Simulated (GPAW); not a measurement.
# Ag (P6_3/mmc) in GPAW: a series of runs

The runs below take Ag through relaxation of cell and atoms, with PBEsol.

All numbers are computed with GPAW 26.7.0; they aren't measurements. Logs are shortened: lines on timing, memory, paths and dates and some standing lists are left out, and cuts for length are marked. The log counts tension as positive stress, the text compression.

### 1 The structure

The structure is hexagonal, space group P6_3/mmc (No. 194). Conventional cell: a = 2.930 Å, b = 2.930 Å, c = 4.790 Å, α = 90.00°, β = 90.00°, γ = 120.00°. Ag (site symmetry -6m2) has 12 Ag at 2.93 Å as nearest neighbours.

This isn't the form of Ag at room conditions, which is fcc.

### 2 Relaxation of cell and atoms, PBEsol

Input file run.py:

```python
from ase import Atoms
from ase.filters import FrechetCellFilter
from ase.io import write
from ase.optimize import BFGS
from gpaw import GPAW, PW, setup_paths

setup_paths.insert(0, '.')

atoms = Atoms(['Ag', 'Ag'],
              cell=[[2.93, 0.0, 0.0],
                    [-1.465, 2.5374544331, 0.0],
                    [0.0, 0.0, 4.79]],
              scaled_positions=[[0.6666666667, 0.3333333333, 0.75],
                                [0.3333333333, 0.6666666667, 0.25]],
              pbc=True)

calc = GPAW(mode=PW(600),
            xc='PBEsol',
            kpts={'size': (8, 8, 4), 'gamma': True},
            occupations={'name': 'fermi-dirac', 'width': 0.05},
            nbands=31,
            convergence={'density': 1e-05, 'forces': 0.0001},
            maxiter=150,
            txt='gpaw.txt')
atoms.calc = calc
opt = BFGS(FrechetCellFilter(atoms), trajectory='relax.traj', logfile='-')
done = opt.run(fmax=0.02, steps=60)
calc.write('gs.gpw')
write('result.traj', atoms)
print('Converged:', done)
print('Cell:', atoms.cell.cellpar().round(4))
print('Volume:', round(atoms.get_volume(), 4))
print(atoms.get_scaled_positions().round(5))
```

Potentials or basis: PAW data sets generated in the run's folder for this functional, pw.

Started as:

```bash
gpaw-setup -f PBEsol Ag
OMP_NUM_THREADS=1 python run.py
```

gpaw.txt:

```text
__  _  _
 | _ |_)|_||  |
 |__||  | ||/\| - 26.7.0

Input parameters:
  mode=PW(ecut=600.0),
  convergence={'density': 1e-05, 'forces': 0.0001},
  kpts=MonkhorstPack(size=(8, 8, 4), gamma=True),
  maxiter=150,
  nbands=31,
  occupations=Occupations(name='fermi-dirac', width=0.05),
  xc=XC(name='PBEsol')

Diagonalizing LCAO Hamiltonian
Converting LCAO to pw mode

          Ag

        Ag

Atoms  # Å, Bohr magnetons
|   | symbol |         x |        y |        z |    initial magnetic moments |
|---|--------|-----------|----------|----------|-----------------------------|
| 0 |     Ag |  1.465000 | 0.845818 | 3.592500 | ( 0.0000,  0.0000,  0.0000) |
| 1 |     Ag | -0.000000 | 1.691636 | 1.197500 | ( 0.0000,  0.0000,  0.0000) |

Unit cell  # Å
| periodic |         x |        y |        z |  lengths |     angles |
|----------|-----------|----------|----------|----------|------------|
|      yes |  2.930000 | 0.000000 | 0.000000 | 2.930000 |  90.000000 |
|      yes | -1.465000 | 2.537454 | 0.000000 | 2.930000 |  90.000000 |
|      yes |  0.000000 | 0.000000 | 4.790000 | 4.790000 | 120.000000 |

Number of symmetries: 12
Symmetry operations  # r_c * U_cc + t_c -> r_c
|    | kind |            matrix            |
|----|------|------------------------------|
|  0 |  σ   |  1, 1, 0,  0,-1, 0,  0, 0, 1 |
|  1 |  S6  |  1, 1, 0, -1, 0, 0,  0, 0,-1 |
|  2 |  E   |  1, 0, 0,  0, 1, 0,  0, 0, 1 |
|  3 |  C2  |  1, 0, 0, -1,-1, 0,  0, 0,-1 |
|  4 |  C2  |  0, 1, 0,  1, 0, 0,  0, 0,-1 |
|  5 |  C3  |  0, 1, 0, -1,-1, 0,  0, 0, 1 |
|  6 |  S6  |  0,-1, 0,  1, 1, 0,  0, 0,-1 |
|  7 |  σ   |  0,-1, 0, -1, 0, 0,  0, 0, 1 |
|  8 |  σ   | -1, 0, 0,  1, 1, 0,  0, 0, 1 |
[... 168 lines left out ...]
No gap
No difference between direct/indirect transitions

Stress tensor  # eV/Ang^3
|        x |        y |        z |
|----------|----------|----------|
| 0.034124 | 0.000000 | 0.000000 |
| 0.000000 | 0.034124 | 0.000000 |
| 0.000000 | 0.000000 | 0.042726 |

Forces  # eV/Ang
|        x |        y |        z |
|----------|----------|----------|
|  0.00000 | -0.00000 |  0.00001 |  # Ag   0
| -0.00000 |  0.00000 | -0.00001 |  # Ag   1

Interpolating wave functions to new cell

          Ag

        Ag

Atoms  # Å, Bohr magnetons
|   | symbol |         x |        y |        z |    initial magnetic moments |
|---|--------|-----------|----------|----------|-----------------------------|
| 0 |     Ag |  1.458656 | 0.842155 | 3.573031 | ( 0.0000,  0.0000,  0.0000) |
| 1 |     Ag | -0.000000 | 1.684310 | 1.191010 | ( 0.0000,  0.0000,  0.0000) |

Unit cell  # Å
| periodic |         x |        y |        z |  lengths |     angles |
|----------|-----------|----------|----------|----------|------------|
|      yes |  2.917311 | 0.000000 | 0.000000 | 2.917311 |  90.000000 |
|      yes | -1.458656 | 2.526466 | 0.000000 | 2.917311 |  90.000000 |
|      yes |  0.000000 | 0.000000 | 4.764041 | 4.764041 | 120.000000 |

Number of symmetries: 12
Symmetry operations  # r_c * U_cc + t_c -> r_c
|    | kind |            matrix            |
|----|------|------------------------------|
|  0 |  σ   |  1, 1, 0,  0,-1, 0,  0, 0, 1 |
|  1 |  S6  |  1, 1, 0, -1, 0, 0,  0, 0,-1 |
|  2 |  E   |  1, 0, 0,  0, 1, 0,  0, 0, 1 |
|  3 |  C2  |  1, 0, 0, -1,-1, 0,  0, 0,-1 |
|  4 |  C2  |  0, 1, 0,  1, 0, 0,  0, 0,-1 |
|  5 |  C3  |  0, 1, 0, -1,-1, 0,  0, 0, 1 |
|  6 |  S6  |  0,-1, 0,  1, 1, 0,  0, 0,-1 |
|  7 |  σ   |  0,-1, 0, -1, 0, 0,  0, 0, 1 |
|  8 |  σ   | -1, 0, 0,  1, 1, 0,  0, 0, 1 |
[... 168 lines left out ...]
No gap
No difference between direct/indirect transitions

Stress tensor  # eV/Ang^3
|         x |         y |        z |
|-----------|-----------|----------|
|  0.026766 | -0.000000 | 0.000000 |
| -0.000000 |  0.026766 | 0.000000 |
|  0.000000 |  0.000000 | 0.034955 |

Forces  # eV/Ang
|        x |       y |        z |
|----------|---------|----------|
| -0.00000 | 0.00000 | -0.00003 |  # Ag   0
|  0.00000 | 0.00000 |  0.00003 |  # Ag   1

Interpolating wave functions to new cell

          Ag

        Ag

Atoms  # Å, Bohr magnetons
|   | symbol |         x |        y |        z |    initial magnetic moments |
|---|--------|-----------|----------|----------|-----------------------------|
| 0 |     Ag |  1.435706 | 0.828905 | 3.499795 | ( 0.0000,  0.0000,  0.0000) |
| 1 |     Ag | -0.000000 | 1.657810 | 1.166600 | ( 0.0000,  0.0000,  0.0000) |

Unit cell  # Å
| periodic |         x |         y |         z |  lengths |     angles |
|----------|-----------|-----------|-----------|----------|------------|
|      yes |  2.871412 |  0.000000 | -0.000000 | 2.871412 |  90.000000 |
|      yes | -1.435706 |  2.486715 |  0.000000 | 2.871412 |  90.000000 |
|      yes |  0.000000 | -0.000000 |  4.666396 | 4.666396 | 120.000000 |

Number of symmetries: 12
Symmetry operations  # r_c * U_cc + t_c -> r_c
|    | kind |            matrix            |
|----|------|------------------------------|
|  0 |  σ   |  1, 1, 0,  0,-1, 0,  0, 0, 1 |
|  1 |  S6  |  1, 1, 0, -1, 0, 0,  0, 0,-1 |
|  2 |  E   |  1, 0, 0,  0, 1, 0,  0, 0, 1 |
|  3 |  C2  |  1, 0, 0, -1,-1, 0,  0, 0,-1 |
|  4 |  C2  |  0, 1, 0,  1, 0, 0,  0, 0,-1 |
|  5 |  C3  |  0, 1, 0, -1,-1, 0,  0, 0, 1 |
|  6 |  S6  |  0,-1, 0,  1, 1, 0,  0, 0,-1 |
|  7 |  σ   |  0,-1, 0, -1, 0, 0,  0, 0, 1 |
|  8 |  σ   | -1, 0, 0,  1, 1, 0,  0, 0, 1 |
[... 169 lines left out ...]
No gap
No difference between direct/indirect transitions

Stress tensor  # eV/Ang^3
|         x |         y |         z |
|-----------|-----------|-----------|
| -0.006501 | -0.000000 |  0.000000 |
| -0.000000 | -0.006501 |  0.000000 |
|  0.000000 |  0.000000 | -0.000716 |

Forces  # eV/Ang
|       x |        y |        z |
|---------|----------|----------|
| 0.00000 | -0.00000 |  0.00004 |  # Ag   0
| 0.00000 |  0.00000 | -0.00004 |  # Ag   1

Interpolating wave functions to new cell

          Ag

        Ag

Atoms  # Å, Bohr magnetons
|   | symbol |         x |        y |        z |    initial magnetic moments |
|---|--------|-----------|----------|----------|-----------------------------|
| 0 |     Ag |  1.438759 | 0.830668 | 3.506660 | ( 0.0000,  0.0000,  0.0000) |
| 1 |     Ag | -0.000000 | 1.661336 | 1.168888 | ( 0.0000,  0.0000,  0.0000) |

Unit cell  # Å
| periodic |         x |         y |         z |  lengths |     angles |
|----------|-----------|-----------|-----------|----------|------------|
|      yes |  2.877518 |  0.000000 |  0.000000 | 2.877518 |  90.000000 |
|      yes | -1.438759 |  2.492004 | -0.000000 | 2.877518 |  90.000000 |
|      yes |  0.000000 | -0.000000 |  4.675547 | 4.675547 | 120.000000 |

Number of symmetries: 12
Symmetry operations  # r_c * U_cc + t_c -> r_c
|    | kind |            matrix            |
|----|------|------------------------------|
|  0 |  σ   |  1, 1, 0,  0,-1, 0,  0, 0, 1 |
|  1 |  S6  |  1, 1, 0, -1, 0, 0,  0, 0,-1 |
|  2 |  E   |  1, 0, 0,  0, 1, 0,  0, 0, 1 |
|  3 |  C2  |  1, 0, 0, -1,-1, 0,  0, 0,-1 |
|  4 |  C2  |  0, 1, 0,  1, 0, 0,  0, 0,-1 |
|  5 |  C3  |  0, 1, 0, -1,-1, 0,  0, 0, 1 |
|  6 |  S6  |  0,-1, 0,  1, 1, 0,  0, 0,-1 |
|  7 |  σ   |  0,-1, 0, -1, 0, 0,  0, 0, 1 |
|  8 |  σ   | -1, 0, 0,  1, 1, 0,  0, 0, 1 |
[... 168 lines left out ...]
No gap
No difference between direct/indirect transitions

Stress tensor  # eV/Ang^3
|         x |         y |        z |
|-----------|-----------|----------|
| -0.001872 |  0.000000 | 0.000000 |
|  0.000000 | -0.001872 | 0.000000 |
|  0.000000 |  0.000000 | 0.003786 |

Forces  # eV/Ang
|       x |       y |        z |
|---------|---------|----------|
| 0.00000 | 0.00000 | -0.00001 |  # Ag   0
| 0.00000 | 0.00000 |  0.00001 |  # Ag   1

Interpolating wave functions to new cell

          Ag

        Ag

Atoms  # Å, Bohr magnetons
|   | symbol |         x |        y |        z |    initial magnetic moments |
|---|--------|-----------|----------|----------|-----------------------------|
| 0 |     Ag |  1.439175 | 0.830908 | 3.505007 | ( 0.0000,  0.0000,  0.0000) |
| 1 |     Ag | -0.000000 | 1.661817 | 1.168337 | ( 0.0000,  0.0000,  0.0000) |

Unit cell  # Å
| periodic |         x |         y |         z |  lengths |     angles |
|----------|-----------|-----------|-----------|----------|------------|
|      yes |  2.878351 | -0.000000 | -0.000000 | 2.878351 |  90.000000 |
|      yes | -1.439175 |  2.492725 | -0.000000 | 2.878351 |  90.000000 |
|      yes |  0.000000 | -0.000000 |  4.673344 | 4.673344 | 120.000000 |

Number of symmetries: 12
Symmetry operations  # r_c * U_cc + t_c -> r_c
|    | kind |            matrix            |
|----|------|------------------------------|
|  0 |  σ   |  1, 1, 0,  0,-1, 0,  0, 0, 1 |
|  1 |  S6  |  1, 1, 0, -1, 0, 0,  0, 0,-1 |
|  2 |  E   |  1, 0, 0,  0, 1, 0,  0, 0, 1 |
|  3 |  C2  |  1, 0, 0, -1,-1, 0,  0, 0,-1 |
|  4 |  C2  |  0, 1, 0,  1, 0, 0,  0, 0,-1 |
|  5 |  C3  |  0, 1, 0, -1,-1, 0,  0, 0, 1 |
|  6 |  S6  |  0,-1, 0,  1, 1, 0,  0, 0,-1 |
|  7 |  σ   |  0,-1, 0, -1, 0, 0,  0, 0, 1 |
|  8 |  σ   | -1, 0, 0,  1, 1, 0,  0, 0, 1 |
[... 165 lines left out ...]
No gap
No difference between direct/indirect transitions

Stress tensor  # eV/Ang^3
|         x |         y |        z |
|-----------|-----------|----------|
| -0.001654 |  0.000000 | 0.000000 |
|  0.000000 | -0.001654 | 0.000000 |
|  0.000000 |  0.000000 | 0.003576 |

Forces  # eV/Ang
|        x |        y |        z |
|----------|----------|----------|
|  0.00000 | -0.00000 |  0.00001 |  # Ag   0
| -0.00000 |  0.00000 | -0.00001 |  # Ag   1

Interpolating wave functions to new cell

          Ag

        Ag

Atoms  # Å, Bohr magnetons
|   | symbol |         x |        y |        z |    initial magnetic moments |
|---|--------|-----------|----------|----------|-----------------------------|
| 0 |     Ag |  1.443631 | 0.833481 | 3.483341 | ( 0.0000,  0.0000,  0.0000) |
| 1 |     Ag | -0.000000 | 1.666962 | 1.161112 | ( 0.0000,  0.0000,  0.0000) |

Unit cell  # Å
| periodic |         x |         y |         z |  lengths |     angles |
|----------|-----------|-----------|-----------|----------|------------|
|      yes |  2.887263 |  0.000000 | -0.000000 | 2.887263 |  90.000000 |
|      yes | -1.443631 |  2.500443 |  0.000000 | 2.887263 |  90.000000 |
|      yes |  0.000000 | -0.000000 |  4.644454 | 4.644454 | 120.000000 |

Number of symmetries: 12
Symmetry operations  # r_c * U_cc + t_c -> r_c
|    | kind |            matrix            |
|----|------|------------------------------|
|  0 |  σ   |  1, 1, 0,  0,-1, 0,  0, 0, 1 |
|  1 |  S6  |  1, 1, 0, -1, 0, 0,  0, 0,-1 |
|  2 |  E   |  1, 0, 0,  0, 1, 0,  0, 0, 1 |
|  3 |  C2  |  1, 0, 0, -1,-1, 0,  0, 0,-1 |
|  4 |  C2  |  0, 1, 0,  1, 0, 0,  0, 0,-1 |
|  5 |  C3  |  0, 1, 0, -1,-1, 0,  0, 0, 1 |
|  6 |  S6  |  0,-1, 0,  1, 1, 0,  0, 0,-1 |
|  7 |  σ   |  0,-1, 0, -1, 0, 0,  0, 0, 1 |
|  8 |  σ   | -1, 0, 0,  1, 1, 0,  0, 0, 1 |
[... 167 lines left out ...]
No gap
No difference between direct/indirect transitions

Stress tensor  # eV/Ang^3
|         x |         y |        z |
|-----------|-----------|----------|
| -0.000392 |  0.000000 | 0.000000 |
|  0.000000 | -0.000392 | 0.000000 |
|  0.000000 | -0.000000 | 0.000940 |

Forces  # eV/Ang
|        x |        y |        z |
|----------|----------|----------|
|  0.00000 | -0.00000 | -0.00002 |  # Ag   0
| -0.00000 |  0.00000 |  0.00002 |  # Ag   1

# Writing to gs.gpw (mode='')
```

It took 2.3 min on 1 thread of Arm Neoverse V1, shared host; peak memory 0.26 GiB.

Results:

```yaml
Free_energy: -6.8637 eV
Relaxed_volume: 16.77 Å³/atom
Relaxed_cell: a = 2.887 Å, b = 2.887 Å, c = 4.644 Å, α = 90.00°, β = 90.00°, γ = 120.00°
Space_group_after_relaxing_to_0.05_Å: P6_3/mmc (No. 194)
Energy_gained_by_relaxing: 21.2 meV/atom
Ionic_steps: 6
Pressure_after_relaxing: 0.0 GPa
Band_gap_on_the_k_mesh: none (metal or under the smearing width)
```

Stress tensor (GPa, compression positive):
```
 0.06  0.00  0.00
 0.00  0.06  0.00
 0.00  0.00 -0.15
```

The path:
```csv
step,energy change (eV),largest force (eV/Å),pressure (GPa),volume (Å³)
1,0.0000,0.0000,-5.93,35.61
2,-0.0168,0.0000,-4.73,35.11
3,-0.0412,0.0000,0.73,33.32
4,-0.0418,0.0000,0.00,33.53
5,-0.0419,0.0000,-0.01,33.53
6,-0.0424,0.0000,-0.01,33.53
```

Final structure:
```
Ag
1.0
     2.88726    0.00000    0.00000
    -1.44363    2.50044    0.00000
     0.00000    0.00000    4.64445
Ag
2
Direct
  0.66667 0.33333 0.75000
  0.33333 0.66667 0.25000
```

Caveat: the real-space grid changes only in steps as the cell moves.

(Part 1 of 2 ends here.)
